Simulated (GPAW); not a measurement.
**SnSb (Stistaite) in GPAW: convergence with basis set**

SnSb (Stistaite):

```
Sb Sn
1.0
     2.15341    1.24327    3.57375
    -2.15341    1.24327    3.57375
     0.00000   -2.48655    3.57375
Sb Sn
1 1
Direct
  0.50000 0.50000 0.50000
  0.00000 0.00000 0.00000
```

| Item | Value |
| --- | --- |
| Program | GPAW 26.7.0 |
| Task | convergence study |
| Functional | PBE |
| Potentials or basis | GPAW PAW data sets (gpaw-data 1.2.1) |
| Basis | lcao:sz(dzp) |
| Grid spacing | 0.16 Å |
| k mesh | 5 × 5 × 5 |
| Occupations | fermi-dirac, width 0.05 eV |
| Spin | no spin polarisation |

These are the settings of the first run; the series varies basis set, with any setting tied to it.

Hardware: 1 thread of Arm Neoverse V1, with other jobs on the host.

```tsv
basis set	energy less the tightest run, at zero smearing (meV/atom)	SCF cycles	CPU time (s)	peak memory (GiB)
lcao:sz(dzp)	1169.99	8	17	0.21
lcao:szp(dzp)	584.35	8	55	0.23
lcao:dz(dzp)	738.11	8	24	0.21
lcao:dzp	379.30	8	69	0.23
fd	-19.60	10	60	0.36
pw	0.00	9	15	0.16
```

Not settled before the last step: the energy (to 1 meV/atom). The tightest run that finished is the yardstick and may itself not be fully converged.

Caveat, for the tightest run too: the k mesh is coarse. The run has no spin-orbit coupling, so splittings on Sb are missing.
